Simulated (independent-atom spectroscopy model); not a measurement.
CePt₂: electron backscattering and penetration

Material: CePt₂, density 15.066 g/cm³ (from a DFT-relaxed cell). Simulated by single-scattering Monte Carlo in a thick homogeneous target (6000 tracks per energy, so values carry statistical noise): Dirac partial-wave elastic cross sections of free atoms and continuous slowing down by the Joy-Luo formula, without straggling or secondary electrons. Tracks are followed down to 3 % of the beam energy or 100 eV, whichever is larger.

Input settings:

```yaml
task: "sem"
elements: ["Ce", "Pt"]
counts: [1, 2]
density: 15.066   # g/cm^3
beam_energy: [2, 25, 50]   # keV
tilt: 0   # deg
```

Beam tilt 0° from the normal.

| beam (keV) | backscatter coefficient | mean exit energy / beam energy | depth holding 99 % of tracks (nm) | median deposition depth (nm) | radius holding 90 % of exits (nm) |
| --- | --- | --- | --- | --- | --- |
| 2 | 0.42 | 0.74 | 28 | 7.4 | 11 |
| 25 | 0.48 | 0.78 | 940 | 270 | 470 |
| 50 | 0.48 | 0.78 | 2900 | 800 | 1400 |

Run: 2.5 s of CPU time on 1 thread of Intel(R) Xeon(R) Processor @ 2.60GHz (shared host), peak memory 0.87 GiB.
